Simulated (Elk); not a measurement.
**PdRh: equation of state with LDA**

Crystal: PdRh.

```xyz
2
Lattice="1.3792 0.7963 4.4952 -1.3792 0.7963 4.4952 0.0000 -1.5926 4.4952" Properties=species:S:1:pos:R:3 pbc="T T T"
Pd    0.0000    0.0000    0.0000
Rh    0.0000    0.0000    6.7429
```

The cell comes from a database or a generator and needn't be the stable form of this composition.

- Program: Elk 11.2.3 (patched build)
- Task: equation of state
- Functional: LDA
- Potentials or basis: APW+lo converged
- rgkmax: 10
- k mesh: 11 × 11 × 11
- Occupations: fermi-dirac, width 0.05 eV
- Spin: no spin polarisation

```json
{"Equilibrium volume": "13.69 Å³/atom (rough: see the caveat)", "Bulk modulus at fixed shape and positions": "270 GPa (rough)"}
```

Energy against volume, from the lowest point:
```csv
volume (Å³/atom),energy (meV/atom)
13.922,0.00
14.218,12.83
14.515,34.15
14.811,62.78
15.107,97.93
15.403,138.57
15.699,184.10
```

All runs of the series together: 46 min on 2 threads of Intel(R) Xeon(R) Processor @ 2.50GHz (Skylake/Cascade Lake) (shared host).

Caveat: the minimum lies near or beyond the end of the volumes run; the cell was scaled at fixed shape and fractional positions, which overstates the stiffness of a crystal with free parameters, most of all of layers and chains.
